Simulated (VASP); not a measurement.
Write the native input for VASP 6.6.1 that does the following.

* Task: single point
* Functional: LDA
* Potentials or basis: VASP PAW LDA potentials, release 64 (Hg, Ca_pv)
* Cutoff: 900 eV
* k mesh: 17 × 17 × 17
* Occupations: methfessel-paxton, width 0.1 eV
* Spin: no spin polarisation
* Further INCAR settings: ADDGRID = False; ALGO = Normal; EDIFF = 1e-08; NBANDS = 17

The structure of CaHg lies in POSCAR:

```
CaHg
1.0
    3.7546546800      0.0000000000      0.0000000000
    0.0000000000      3.7546546800      0.0000000000
    0.0000000000      0.0000000000      3.7546546800
Hg Ca
1 1
Direct
    0.4884390000      0.5015860000      0.5085720000
   -0.0197290000     -0.0235250000     -0.0062610000
```

The cell comes from a database or a generator and needn't be the stable form of this composition.

The cell isn't the ideal one: grid = ENCUT=900 k=17x17x17 ISMEAR=1 SIGMA=0.1 PREC=Accurate EDIFF=1e-08 LREAL=False ADDGRID=False LASPH=True; atoms moved at random, drawn with an rms of 0.1 Å.

One way to write it, as run:

INCAR

```
  ADDGRID = F
  ALGO = Normal
  EDIFF = 1E-8
  ENCUT = 900
  ISIF = 2
  ISMEAR = 1
  LASPH = T
  LCHARG = F
  LREAL = F
  LWAVE = F
  NBANDS = 17
  NELM = 100
  PREC = Accurate
  SIGMA = 0.1
```

KPOINTS

```
k-points
0
Gamma
  17 17 17
```

Potentials or basis: VASP PAW LDA potentials, release 64 (Hg, Ca_pv).

The run is started by

```bash
$ cat potpaw_LDA.64/Hg/POTCAR potpaw_LDA.64/Ca_pv/POTCAR > POTCAR
$ mpirun -np 1 vasp_std > vasp.out
```

Results of the run:

The pressure is -3.2 GPa, the largest force is 0.195 eV/Å and the band gap on the k mesh is none (metal or under the smearing width).

Wall time 83 min on 1 thread of AMD EPYC 7R43 64-Core Processor (Zen 3) (shared host), peak memory 4.6 GiB.
